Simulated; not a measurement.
# Ge2Mo (I4/mmm): relaxation of cell and atoms with RPBE

Aim: the relaxation of cell and atoms of Ge2Mo with RPBE.

All numbers are computed with an electronic-structure code; they aren't measurements. Logs are shortened: lines on timing, memory, paths and dates and some standing lists are left out, and cuts for length are marked.

## Step 1: The crystal as given

The structure is tetragonal, space group I4/mmm (No. 139). The conventional cell has a = 3.320 Å, b = 3.320 Å, c = 8.186 Å, α = 90.00°, β = 90.00°, γ = 90.00°. Around Mo (site symmetry 4/mmm) lie 10 Ge at 2.70 to 2.77 Å. Ge (site symmetry 4mm) is surrounded by 5 Ge at 2.65 to 2.76 Å and 5 Mo at 2.70 to 2.77 Å.

The cell comes from a database or a generator and needn't be the stable form of this composition.

## Step 2: Relaxation of cell and atoms, RPBE

Input file input.yaml:

```yaml
crystal:
  lattice:
    - [-1.6600964644, 1.6600964644, 4.0931896642]
    - [1.6600964644, -1.6600964644, 4.0931896642]
    - [1.6600964644, 1.6600964644, -4.0931896642]
  atoms:
    - { symbol: Mo, position: [0.0, 0.0, 0.0] }
    - { symbol: Ge, position: [0.33832571, 0.33832571, 0.0] }
    - { symbol: Ge, position: [0.66167429, 0.66167429, 0.0] }
hamiltonian:
  xc: rpbe
  pseudopotentials: { kind: paw }
kpoints:
  mp_grid: { grid: [11, 11, 11] }
scf:
  occupations: { method: fermi_dirac, width: 0.05 }
output:
  forces: true
  stress: true
  eigenvalues: true
  write_density: true
  write_potential: true
  elf: true
  volumetric_format: npy
relax:
  f_tol: 0.01
  max_steps: 40
  cell: { stress_tol: 0.05 }
```

Potentials or basis: built-in PAW.

On the command line:

```console
> dft run input.yaml --threads 2 --pin off --max-ram 5632MiB --backend cpu --events-out ev --progress --plain --runs-dir out
```

The log of the run:

```text
Warning: RAYON_NUM_THREADS=2 ignored (pool sized by the plan → 2); use --threads N
Engine: dft, aarch64-unknown-linux-gnu
Pseudopotentials: kind: paw
Pseudopotential: Mo, paw, valence charge 14, recommended cutoff 420 eV (normal), Mo.paw
Pseudopotential: Ge, paw, valence charge 14, recommended cutoff 420 eV (normal), Ge.paw
Functional definition: RPBE
  parameter kappa = 0.804
  parameter beta = 0.06672455060314922
  exchange = rpbe_x(kappa = kappa, mu = beta*pi^2/3)
  correlation = pbe_c(beta = beta)
Crystal: 3 atoms, lattice volume = 45.122 Å³
Basis set: ecut = 420 eV, 897 PW (Γ), exchange–correlation on 64×64×64 points (8 copies of the dense FFT grid, shifted against one another)
Bands: 26, of which v1, the nominal top of the filled ones, is band 21 counted from 1 (20 counted from 0)
Symmetry: 16 space group operations
Space group: I4/mmm (ITA 139), of the structure as read, at distance tolerance 3.6e-5 Å
k-points: 126 of 1331
Non-local potential: Mo, projectors of the file, l = 0: 3, l = 1: 2, l = 2: 2, l = 3: 1
Non-local potential: Ge, projectors of the file, l = 0: 2, l = 1: 2, l = 2: 3, l = 3: 1
PAW form: soft (Blöchl's): semilocal exchange-correlation on the pseudo side does not see the compensation charge
PAW frozen core: Mo, regenerated for the run's functional, and the local potential with it (the file was generated under x = pbe(κ = 0.804, μ = 0.2195149727645171), c = pbe(β = 0.06672455060314922))
PAW frozen core: Ge, regenerated for the run's functional, and the local potential with it (the file was generated under x = pbe(κ = 0.804, μ = 0.2195149727645171), c = pbe(β = 0.06672455060314922))
PAW one-centre angular grid: Mo, 590 points (default); XC on 64 Gauss nodes
PAW one-centre angular grid: Ge, 590 points (default); XC on 64 Gauss nodes
Initial density: superposition of atomic densities (neutral atoms: chi_scale 0, normalization atom), corrected by the library's trained network
Initial wavefunctions: pseudopotential atomic-orbital guess
Functional: x = rpbe, c = pbe(β = 0.06672455060314922)
SCF iter   1: F=—  HF=-13564.726436 eV  |F-HF|=—  |Δ(HF+E_count)|=         —  Δρ=5.39e-3  dr2=1.40e-2  ethr=1.77e-3  ⟨swp⟩=5.8  Hψ=13287  notcnv=0
preconditioner: auto → Kerker (q_TF=auto, 2.696 Å⁻¹)  [metal: Δε(μ)=0.015 eV  Ē_g=19.669 eV  σ=0.050 eV  W_gap=0.08  n_scr=14 (ndim 8)  ℏωp=32.2 eV  f_vac=0.000  D(μ)=0.68/eV (n_scr^D=2)]
SCF iter   2: F=—  HF=-13564.725778 eV  |F-HF|=—  |Δ(HF+E_count)|=   6.58e-4  Δρ=2.44e-3  dr2=1.89e-3  ethr=3.33e-5  ⟨swp⟩=1.7  Hψ=4641  notcnv=0
SCF iter   3: F=—  HF=-13564.725755 eV  |F-HF|=—  |Δ(HF+E_count)|=   2.34e-5  Δρ=9.11e-4  dr2=3.26e-4  ethr=4.51e-6  ⟨swp⟩=1.1  Hψ=3254  notcnv=0
SCF iter   4: F=—  HF=-13564.725701 eV  |F-HF|=—  |Δ(HF+E_count)|=   5.39e-5  Δρ=1.41e-4  dr2=8.03e-6  ethr=7.76e-7  ⟨swp⟩=2.0  Hψ=4061  notcnv=0
SCF iter   5: F=—  HF=-13564.725715 eV  |F-HF|=—  |Δ(HF+E_count)|=   1.42e-5  Δρ=3.88e-5  dr2=7.28e-7  ethr=1.91e-8  ⟨swp⟩=2.0  Hψ=5365  notcnv=0
SCF iter   6: F=-13564.725715 eV  HF=-13564.725715 eV  |F-HF|=1.40e-8  |Δ(HF+E_count)|=   4.51e-7  Δρ=1.59e-5  dr2=6.50e-8  ethr=2.38e-10  ⟨swp⟩=9.5  Hψ=21901  notcnv=0
SCF 1 converged in 6 iterations: F = -13564.725715 eV  dr2 = 6.50e-8
  Residual-converged pass: ⟨swp⟩=1.0  Hψ=3781  notcnv=0  max |occ|·‖R‖ = 7.0e-9 eV (tolerance 1.0e-8 eV)  dr2=6.50e-8  dr2_onsite=3.30e-8  max |Δocc| = 2.1e-10
relax step   1: F+E_penalty+E_count = -13564.72571474 eV  Δ(F+E_penalty+E_count) = +0.000e0 eV  max|allowed force component| = 1.389e-1 eV/Å  Δτ_max = 0.0000 Å  P = +6.754 GPa  Ω = 45.122 Å³  (6 SCF iters, dr2 threshold 1.00e-7 eV, accepted)
Crystal: 3 atoms, lattice volume = 48.095 Å³
Basis set: ecut = 420 eV, 927 PW (Γ), exchange–correlation on 64×64×64 points (8 copies of the dense FFT grid, shifted against one another)
Initial density: handed on by an earlier stage of this run
Initial wavefunctions: those handed on with the density
iter 1 solved again at ethr=7.11e-6 eV; its pass at ethr=3.10e-3 eV (dr2=2.99e-3 eV) is discarded
SCF iter   1: F=—  HF=-13564.748851 eV  |F-HF|=—  |Δ(HF+E_count)|=         —  Δρ=2.99e-3  dr2=3.02e-3  ethr=7.11e-6  ⟨swp⟩=1.3  Hψ=18395  notcnv=0
preconditioner: auto → Kerker (q_TF=auto, 2.667 Å⁻¹)  [metal: Δε(μ)=0.020 eV  Ē_g=19.337 eV  σ=0.050 eV  W_gap=0.10  n_scr=14 (ndim 8)  ℏωp=31.2 eV  f_vac=0.000  D(μ)=0.91/eV (n_scr^D=2)]
SCF iter   2: F=—  HF=-13564.749422 eV  |F-HF|=—  |Δ(HF+E_count)|=   5.71e-4  Δρ=1.91e-3  dr2=1.25e-3  ethr=7.11e-6  ⟨swp⟩=1.0  Hψ=3276  notcnv=0
SCF iter   3: F=—  HF=-13564.749682 eV  |F-HF|=—  |Δ(HF+E_count)|=   2.60e-4  Δρ=1.66e-4  dr2=9.86e-6  ethr=2.99e-6  ⟨swp⟩=2.2  Hψ=4230  notcnv=0
SCF iter   4: F=—  HF=-13564.749701 eV  |F-HF|=—  |Δ(HF+E_count)|=   1.88e-5  Δρ=7.87e-5  dr2=1.62e-6  ethr=2.35e-8  ⟨swp⟩=2.0  Hψ=5400  notcnv=0
[... 29 lines left out ...]
SCF iter   4: F=-13564.763513 eV  HF=-13564.763513 eV  |F-HF|=7.89e-10  |Δ(HF+E_count)|=  4.09e-10  Δρ=1.66e-6  dr2=1.73e-9  ethr=1.54e-11  ⟨swp⟩=6.3  Hψ=15345  notcnv=0
SCF 5 converged in 4 iterations: F = -13564.763513 eV  dr2 = 1.73e-9
relax step   5: F+E_penalty+E_count = -13564.76351324 eV  Δ(F+E_penalty+E_count) = -4.305e-6 eV  max|allowed force component| = 2.822e-4 eV/Å  Δτ_max = 0.0004 Å  P = +0.001 GPa  Ω = 46.933 Å³  energy of the carried Pulay correction = -5.580e-4 eV  (4 SCF iters, dr2 threshold 6.47e-9 eV, accepted)
Basis set: ecut = 420 eV, 905 PW (Γ), exchange–correlation on 72×72×72 points (8 copies of the dense FFT grid, shifted against one another)
Initial wavefunctions: pseudopotential atomic-orbital guess (no wavefunctions were taken with the density)
iter 1 solved again at ethr=4.41e-8 eV; its pass at ethr=3.10e-3 eV (dr2=1.85e-5 eV) is discarded
SCF iter   1: F=—  HF=-13564.761898 eV  |F-HF|=—  |Δ(HF+E_count)|=         —  Δρ=1.19e-3  dr2=1.40e-5  ethr=4.41e-8  ⟨swp⟩=3.0  Hψ=20683  notcnv=0
SCF iter   2: F=—  HF=-13564.763506 eV  |F-HF|=—  |Δ(HF+E_count)|=   1.61e-3  Δρ=6.03e-4  dr2=3.70e-6  ethr=3.34e-8  ⟨swp⟩=1.0  Hψ=3282  notcnv=0
SCF iter   3: F=—  HF=-13564.764060 eV  |F-HF|=—  |Δ(HF+E_count)|=   5.54e-4  Δρ=2.42e-5  dr2=2.41e-7  ethr=8.81e-9  ⟨swp⟩=1.0  Hψ=3294  notcnv=0
SCF iter   4: F=—  HF=-13564.764060 eV  |F-HF|=—  |Δ(HF+E_count)|=   3.54e-7  Δρ=2.88e-6  dr2=2.66e-9  ethr=5.73e-10  ⟨swp⟩=2.0  Hψ=5419  notcnv=0
SCF iter   5: F=—  HF=-13564.764060 eV  |F-HF|=—  |Δ(HF+E_count)|=  3.82e-10  Δρ=7.54e-7  dr2=1.10e-10  ethr=6.34e-12  ⟨swp⟩=2.0  Hψ=5339  notcnv=0
SCF iter   6: F=—  HF=-13564.764060 eV  |F-HF|=—  |Δ(HF+E_count)|=  2.36e-11  Δρ=3.83e-7  dr2=3.40e-11  ethr=1.00e-12  ⟨swp⟩=5.0  Hψ=12624  notcnv=0
SCF iter   7: F=-13564.764060 eV  HF=-13564.764060 eV  |F-HF|=3.64e-12  |Δ(HF+E_count)|=  2.73e-11  Δρ=4.72e-8  dr2=8.74e-13  ethr=1.00e-12  ⟨swp⟩=5.0  Hψ=12480  notcnv=0
SCF 6 converged in 7 iterations: F = -13564.764060 eV  dr2 = 8.74e-13
relax step   6: F+E_penalty+E_count = -13564.76405996 eV  Δ(F+E_penalty+E_count) = -5.467e-4 eV  max|allowed force component| = 2.392e-4 eV/Å  Δτ_max = 0.0000 Å  P = +0.002 GPa  Ω = 46.933 Å³  stress off target by 4.00e-3 GPa  SCF on the basis re-selected at this cell (its energy is not comparable with the rows above)  (7 SCF iters)
basis re-selected at this cell: Δ(F+E_penalty+E_count) = -5.467e-4 eV, ΔP = +0.001 GPa vs the last step (what re-selecting the basis moved, of the pressure what is left beyond the Pulay correction that the steps carried, after the strain that the cell walked since its last selection, with what the two solves' SCF thresholds leave and, on support functions, any second-order correction that the steps lacked; it is no measure of the basis error at this ecutwfc). The dense FFT grid was sized anew with the basis: this SCF ran on 36×36×36 points, the steps before it on 32×32×32, so part of this shift can come from that change (see relax.cell in the input reference). This SCF's stress stands 4.00e-3 GPa from its target on what of the cell is left free (relax.cell.stress_tol is 5.00e-2 GPa) and its largest allowed force component is 2.39e-4 eV/Å (relax.f_tol is 1.00e-2 eV/Å): within both
SCF converged after 7 iterations
Free energy (F): -13564.764060 eV
Harris-Foulkes:  -13564.764060 eV  (|F-HF|=3.64e-12)
Internal energy: -13564.757059 eV  (E = F + TS)
E sigma→0 (E₀):  -13564.760560 eV
Entropy (-TS):   -0.007001 eV (-2.334 meV/atom)
Fermi energy:    16.345463 eV
--- Per-component energies (eV) ---
  E_band       = -200.639288
  E_kinetic    = 665.262974
  E_local      = -4746.711240  (includes V_loc(G=0)·N_el)
  E_nonlocal   = 978.803050
  E_hartree    = 2014.007830
  E_xc         = -336.091367
  E_vxc        = -359.705520  (∫ρ·V_xc dr)
  E_paw        = -7259.234800  (= ΣΔE_a)
  E_vpaw       = -766.304945  (= ΣTr[D̂ρ^β])
  E_aug_tail   = 0.000742  (compensation charges beyond the density's cutoff)
  E_ewald      = -4880.339352
  E_core_change = -0.454896  (= ΣΔE_core)
  E_smearing   = -0.007001  (= −TS)
  E_closure    = 0.000000  (closes the sum)
  Σ components = -13564.764060   (vs F -13564.764060, Δ=0.00e0)
--- Forces (eV/Å), atoms counted from 1 ---
  atom   1  Mo     0.00000000     0.00000000    -0.00000000
  atom   2  Ge    -0.00000000     0.00000000    -0.00023917
  atom   3  Ge     0.00000000    -0.00000000     0.00023917
  max |Σ_I F_I| component: 1.39e-17 eV/Å
--- Stress (GPa, compression-positive) ---
        0.004002      -0.000000       0.000000
       -0.000000       0.004002       0.000000
        0.000000       0.000000      -0.001921
  P = ⅓ Tr σ = 0.0020 GPa (0.020 kbar)
--- Band table (eV; the first three rows and the last of 126) ---
  k-point 0: bands = ["-44.5263", "-18.6252", "-18.5965", "-18.5965", "-8.3102", "-8.3088", "-8.2899", "-8.2701", "-8.2701", "-8.2397", "-8.2330", "-8.2316", "-8.2316", "-8.1933", "3.1760", "10.6772", "11.6406", "13.9042", "14.1817", "14.1817", "16.7417", "19.0292", "19.7302", "19.9190", "19.9190", "21.0244"]
  k-point 1: bands = ["-44.5248", "-18.6227", "-18.6079", "-18.6067", "-8.3132", "-8.3041", "-8.2917", "-8.2735", "-8.2694", "-8.2399", "-8.2348", "-8.2345", "-8.2233", "-8.1910", "3.4065", "10.8785", "11.2845", "13.7394", "13.9472", "14.7323", "16.0137", "18.1330", "19.3253", "19.9512", "20.1261", "20.3436"]
  k-point 2: bands = ["-44.5208", "-18.6376", "-18.6342", "-18.6163", "-8.3274", "-8.2945", "-8.2913", "-8.2788", "-8.2642", "-8.2435", "-8.2404", "-8.2264", "-8.2158", "-8.1835", "4.0732", "10.7433", "11.3200", "12.7772", "14.1019", "14.6112", "15.3262", "17.5507", "19.2921", "19.8893", "19.9381", "20.0998"]
  k-point 125: bands = ["-44.5253", "-18.6323", "-18.6085", "-18.5954", "-8.3591", "-8.3172", "-8.3112", "-8.3051", "-8.3040", "-8.2262", "-8.1988", "-8.1987", "-8.1936", "-8.1758", "4.9079", "6.3474", "13.4576", "14.5611", "15.6439", "15.6899", "15.9057", "16.0943", "17.2557", "19.6080", "20.6959", "23.4870"]
--- Relaxed structure (5 steps of the walk, 5 accepted, 1 SCFs on fresh bases) ---
  F+E_penalty+E_count = -13564.76405996 eV   max|allowed force component| = 2.392e-4 eV/Å   (the final SCF, on the basis selected at the relaxed cell)
  cell:  # Å, volume = 46.9332 Å³
    - [-1.6776498292710433, 1.6776498292710433, 4.168863197176172]
    - [1.6776498292710433, -1.6776498292710433, 4.168863197176172]
    - [1.6776498292710433, 1.6776498292710433, -4.168863197176172]
  atoms:
    - { symbol: Mo, position: [5.518323633441816e-21, 5.51832363344067e-21, -1.167382166096044e-33] }
    - { symbol: Ge, position: [0.33834450379493913, 0.33834450379493913, 3.007495951954899e-34] }
    - { symbol: Ge, position: [0.6616554962050608, 0.6616554962050608, -1.8928055358218982e-34] }
```

It took 25 s on 2 threads of Arm Neoverse V2, shared host; peak memory 0.46 GiB.

What came out:

```
Free energy                            : -13564.7641 eV
Relaxed volume                         : 15.64 Å³/atom
Relaxed cell                           : a = 4.797 Å, b = 4.797 Å, c = 4.797 Å, α = 139.06°, β = 139.06°, γ = 59.29°
Space group after relaxing (to 0.05 Å) : I4/mmm (No. 139)
Energy gained by relaxing              : 12.8 meV/atom
Ionic steps                            : 6
Pressure after relaxing                : 0.0 GPa
Band gap on the k mesh                 : none (metal or under the smearing width)
```

The path:
```
step  energy change (eV)  largest force (eV/Å)  volume (Å³)
   1              0.0000                0.1389        45.12
   2             -0.0240                0.0561        48.09
   3             -0.0377                0.0230        47.00
   4             -0.0378                0.0075        46.93
   5             -0.0378                0.0003        46.93
   6             -0.0383                0.0002        46.93
```

Final structure:
```cif
data_structure
_symmetry_space_group_name_H-M 'P 1'
_symmetry_Int_Tables_number 1
_cell_length_a 4.7967
_cell_length_b 4.7967
_cell_length_c 4.7967
_cell_angle_alpha 139.056
_cell_angle_beta 139.056
_cell_angle_gamma 59.290
_cell_volume 46.93
loop_
_atom_site_label
_atom_site_type_symbol
_atom_site_fract_x
_atom_site_fract_y
_atom_site_fract_z
_atom_site_occupancy
Mo1 Mo 0.00000 0.00000 0.00000 1
Ge1 Ge 0.33834 0.33834 0.00000 1
Ge2 Ge 0.66166 0.66166 0.00000 1
```

Caveat: the plane-wave basis is chosen anew once the cell has moved, so the energies of steps on either side of that aren't comparable; the PAW data sets come from PBE, with cores solved anew for the run's functional, which leaves a small shift of forces and pressure.
